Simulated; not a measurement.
From input file to script: NiH, space group Fm-3m.

```yaml
crystal:
  lattice:
    - [0.0, 1.83867125, 1.83867125]
    - [1.83867125, 0.0, 1.83867125]
    - [1.83867125, 1.83867125, 0.0]
  atoms:
    - { symbol: Ni, position: [0.0, 0.0, 0.0] }
    - { symbol: H, position: [0.5, 0.5, 0.5] }
kpoints:
  mp_grid:
    grid: [10, 10, 10]
hamiltonian:
  xc: pbesol
  dispersion: d3bjatm
  pseudopotentials:
    kind: paw
magnetization:
  spin_polarized: true
  per_species:
    Ni: 2.0
scf:
  occupations:
    method: fermi_dirac
    width: 0.15
output:
  eigenvalues: true
```

Script `report_nih.py`:
```python
import dft as az
from ase.data import atomic_numbers
import numpy as np
from pymatgen.core import Lattice, Structure
from pymatgen.core import Structure
from pymatgen.io.ase import AseAtomsAdaptor
import spglib

pmg_structure = Structure(
    Lattice([(0.0, 1.83867125, 1.83867125), (1.83867125, 0.0, 1.83867125), (1.83867125, 1.83867125, 0.0)]),
    ["Ni", "H"],
    [
        (0.0, 0.0, 0.0),
        (0.5, 0.5, 0.5),
    ],
)
cell = az.Crystal.from_ase(AseAtomsAdaptor.get_atoms(pmg_structure)).moments(Ni=2.0)

setup = (
    cell.calculation()
    .functional(az.Functional.PBESOL, dispersion="d3bjatm")
    .pseudopotentials("paw")
    .kpoints(10)
    .occupations("fermi_dirac", width=0.15)
    .spin("collinear")
    .compute(band_table=True)
)
out = setup.run(threads=1)
report = out.report

print(f"free energy      {report['free_energy_ev']:.5f} eV")
print(f"per atom         {report['free_energy_ev'] / len(out.lattice.sites):.5f} eV")
print(f"SCF iterations   {report['n_iterations']}  (converged: {report['converged']})")

print("site moments (muB):", [round(m, 2) for m in report["site_moments_mub"]])
print("electrons up, down:", [round(n, 3) for n in report["spin_occupation_sums"]])

spg_cell = (out.lattice.cell_ang, [s.position_frac for s in out.lattice.sites], [atomic_numbers[s.symbol] for s in out.lattice.sites])
found = spglib.get_symmetry_dataset(spg_cell, symprec=1e-3)
print(found.international, found.number, "point group", found.pointgroup)
for site, letter, group in zip(out.lattice.sites, found.wyckoffs, found.site_symmetry_symbols):
    print(f"  {site.symbol:2s} Wyckoff {letter}  site symmetry {group}")

eps, occ = np.array(report["eigenvalues_ev"]), np.array(report["occupations"])
wk = np.tile(report["kweights"], len(eps) // len(report["kweights"]))
print(f"sum of w f eps = {wk @ (eps * occ).sum(axis=1):.4f} eV, reported band energy {report['components']['e_band']:.4f} eV")

final = Structure(out.lattice.cell_ang, [s.symbol for s in out.lattice.sites], [s.position_frac for s in out.lattice.sites])
for index, (site, neighbours) in enumerate(zip(final, final.get_all_neighbors(5.5))):
    first = min(n.nn_distance for n in neighbours)
    shell = [n for n in neighbours if n.nn_distance < 1.15 * first]
    mean = sum(n.nn_distance for n in shell) / len(shell)
    print(f"atom {index} {site.specie.symbol}: {len(shell)} neighbours within 1.15 of the shortest distance, mean {mean:.3f} A")

for term in (az.EnergyTerm.SMEARING, az.EnergyTerm.DISPERSION):
    print(f"F without {term.name.lower()}: {az.free_energy_without(report, term):.5f} eV")
```

Output of `python report_nih.py`:
```text
DeckWarning: basis.ecutwfc = 420 eV, auto-derived from the records' recommended cutoffs: set by Ni (normal level)
RunWarning: the starting moments were not kept: the SCF closed with an absolute magnetisation of 3.0e-7 μB, where they sum to 2 μB in size (1 site). That is at most 0.1 of that sum. Measured as dr2_m measures the in/out step, that magnetisation stands 1.8e-13 eV from none, at or under the dr2_threshold of 1.0e-7 eV: [...]
free energy      -5821.31087 eV
per atom         -2910.65544 eV
SCF iterations   11  (converged: True)
site moments (muB): [-0.0, 0.0]
electrons up, down: [9.5, 9.5]
Fm-3m 225 point group m-3m
  Ni Wyckoff a  site symmetry m-3m
  H  Wyckoff b  site symmetry m-3m
sum of w f eps = -290.7330 eV, reported band energy -290.7330 eV
atom 0 Ni: 6 neighbours within 1.15 of the shortest distance, mean 1.839 A
atom 1 H: 6 neighbours within 1.15 of the shortest distance, mean 1.839 A
F without smearing: -5821.23551 eV
F without dispersion: -5820.88788 eV
```
(Warnings from the package without file and line, shortened.)

Notes:
- Total energies depend on the potentials; only differences at equal settings carry meaning.
- The SCF didn't keep the moments it started from (some shrank, vanished or turned); what is printed is the state reached.
- Dispersion corrections can be off by several per cent in the lattices of metals, and by several GPa in the pressure at a fixed cell.
- The mesh is modest for a metal, so energies can be off by several to tens of meV an atom and pressures by half a GPa or more; differences at equal mesh fare better.
- A Fermi-Dirac width this large means warm electrons, whose thermal share enters the free energy.
- The structure comes from a database of computed cells and needn't be a stable or known phase.
- Gaps and levels are Kohn-Sham values on a finite set of k-points.
- Timing: 3.3 s on 1 thread of Arm Neoverse V2, with other jobs on the host, peak memory 0.39 GiB.

(Lines on the test bed's own set-up are left out of the output.)
